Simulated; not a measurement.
# SiS2: a jump of O

The calculation used DFT PBE, scalar-relativistic, plane waves, PAW. (420 eV cutoff, 2×2×2 k-mesh, shifted by half a step, Gaussian smearing of 0.02 eV, no spin polarisation)

In a supercell of 24 host sites, interstitial O hops to an equivalent place, moving 1.57 Å between the relaxed ends. Climbing-image nudged elastic band at fixed cell with images 0 (start) to 4 (end), the path measured over all atoms, converged to 0.05 eV/Å; the order of the saddle wasn't checked, and the small cell leaves errors of about a tenth of an eV.

Command:

```bash
dft run input.yaml --threads 4 --pin off --max-ram 8192MiB --backend cpu --events-out ev --progress --plain --runs-dir out
```

Input:

```yaml
crystal:
  lattice:
    - [-6.3694084658, 0.0, -5.5926733206]
    - [6.3694084658, 0.0, -5.5926733206]
    - [0.0, -11.0875935002, 0.0]
  atoms:
    - { symbol: Si, position: [0.1253846896, 0.6251469424, 0.5009198326] }
    - { symbol: Si, position: [0.1161674441, 0.130417952, 0.003380763] }
    - { symbol: Si, position: [0.6252409364, 0.1248530576, 0.499207901] }
    - { symbol: Si, position: [0.6405698633, 0.6315772547, -0.0029036363] }
    - { symbol: Si, position: [0.3757658639, 0.8747276544, 0.499960763] }
    - { symbol: Si, position: [0.3910000908, 0.3319174756, -0.0163668025] }
    - { symbol: Si, position: [0.8747383178, 0.375392626, 0.5000726237] }
    - { symbol: Si, position: [0.8623666236, 0.8970267492, 0.0031141813] }
    - { symbol: S, position: [0.0751907127, 0.9181834428, 0.1094675575] }
    - { symbol: S, position: [0.0905067463, 0.4087584678, 0.6040114001] }
    - { symbol: S, position: [0.6435916806, 0.4498571678, 0.1320271973] }
    - { symbol: S, position: [0.5923146268, 0.9088526459, 0.6028757699] }
    - { symbol: S, position: [0.4091645764, 0.0902682531, 0.3958148666] }
    - { symbol: S, position: [0.4425346576, 0.5497225733, 0.8846620015] }
    - { symbol: S, position: [0.9089901938, 0.5924618876, 0.3977447498] }
    - { symbol: S, position: [0.8899830186, 0.1242332864, 0.916167513] }
    - { symbol: S, position: [0.307015192, 0.1340839833, 0.8742306497] }
    - { symbol: S, position: [0.3403479766, 0.6589700622, 0.3961449443] }
    - { symbol: S, position: [0.8432739725, 0.6966896043, 0.8836654512] }
    - { symbol: S, position: [0.8408354236, 0.1604682133, 0.3950879393] }
    - { symbol: S, position: [0.1609617336, 0.8404707211, 0.6051387072] }
    - { symbol: S, position: [0.1961726106, 0.3387251405, 0.1059955257] }
    - { symbol: S, position: [0.6589133209, 0.3401520401, 0.603693313] }
    - { symbol: S, position: [0.6450382312, 0.8435016962, 0.1028150013] }
    - { symbol: O, position: [0.5585114361, 0.2913956918, 1.0497907389] }
basis:
  ecutwfc: 420
  xc_grid: 2
kpoints:
  mp_grid: { grid: [2, 2, 2], shift: [0.5, 0.5, 0.5] }
hamiltonian:
  xc: pbe
scf:
  occupations: { method: gaussian, width: 0.02 }
output:
  forces: true
neb:
  images: 3
  f_tol: 0.05
  max_iterations: 70
  order_check: false
  final_atoms:
    - { symbol: Si, position: [0.1248530576, 0.6246153104, 0.4990801674] }
    - { symbol: Si, position: [0.1184227453, 0.1094301367, 0.0029036363] }
    - { symbol: Si, position: [0.6251469424, 0.1247590636, 0.500792099] }
    - { symbol: Si, position: [0.619582048, 0.6338325559, -0.003380763] }
    - { symbol: Si, position: [0.374607374, 0.8752616822, 0.4999273763] }
    - { symbol: Si, position: [0.4180825244, 0.3589999092, 0.0163668025] }
    - { symbol: Si, position: [0.8752723456, 0.3742341361, 0.500039237] }
    - { symbol: Si, position: [0.8529732508, 0.8876333764, -0.0031141813] }
    - { symbol: S, position: [0.0533103957, 0.9067260275, 0.1163345488] }
    - { symbol: S, position: [0.0910299378, 0.4096520234, 0.6038550557] }
    - { symbol: S, position: [0.6159160167, 0.442984808, 0.1257693503] }
    - { symbol: S, position: [0.5895317867, 0.9091645764, 0.6049120607] }
    - { symbol: S, position: [0.4098479599, 0.0910866791, 0.396306687] }
    - { symbol: S, position: [0.4112748595, 0.5538273894, 0.8940044743] }
    - { symbol: S, position: [0.9095292789, 0.5890382664, 0.3948612928] }
    - { symbol: S, position: [0.9064983038, 0.1049617688, 0.8971849987] }
    - { symbol: S, position: [0.3001428322, 0.1064083194, 0.8679728027] }
    - { symbol: S, position: [0.3412415322, 0.6594932537, 0.3959885999] }
    - { symbol: S, position: [0.8318165572, 0.6748092873, 0.8905324425] }
    - { symbol: S, position: [0.8411473541, 0.1576853732, 0.3971242301] }
    - { symbol: S, position: [0.1575381124, 0.8410098062, 0.6022552502] }
    - { symbol: S, position: [0.2002774267, 0.3074653424, 0.1153379985] }
    - { symbol: S, position: [0.6597317469, 0.3408354236, 0.6041851334] }
    - { symbol: S, position: [0.6257667136, 0.8600169814, 0.083832487] }
    - { symbol: O, position: [0.4586043082, 0.1914885639, 0.9502092611] }
```

Course of the band:

```csv
iteration,largest band force (eV/Å),climbing image,energies over image 0 (eV)
1,23.688,none,0.000 1.998 4.307 1.998 0.000
2,9.237,none,0.000 0.989 2.302 0.989 0.000
3,3.810,none,0.000 0.375 1.734 0.375 0.000
4,1.170,none,0.000 0.313 1.613 0.313 0.000
5,0.289,2,0.000 0.287 1.559 0.287 0.000
6,0.114,2,0.000 0.259 1.555 0.259 0.000
7,0.193,2,0.000 0.238 1.551 0.238 0.000
8,0.137,2,0.000 0.220 1.550 0.220 0.000
9,0.103,2,0.000 0.178 1.547 0.178 0.000
10,0.168,2,0.000 0.104 1.544 0.104 0.000
11,0.266,2,0.000 0.080 1.545 0.080 0.000
12,0.115,2,0.000 0.068 1.544 0.068 0.000
13,0.027,2,0.000 0.054 1.543 0.054 0.000
```

Final band:

```
image path (Å) E − E(0) (eV) O x (Å) O y (Å) O z (Å) force on O (eV/Å)
    0      0.00          0.000   -1.701  -11.640   -4.753               0.01
    1      0.76          0.054   -1.548  -11.507   -4.634               0.42
    2      1.52          1.543   -1.651  -11.088   -4.195               0.03
    3      2.29          0.054   -1.547  -10.668   -3.755               0.42
    4      3.05          0.000   -1.701  -10.536   -3.636               0.01
```

Barrier 1.54 eV. Time: 9.1 min on 4 threads of Arm Neoverse V1 (shared host), peak memory 2.5 GiB.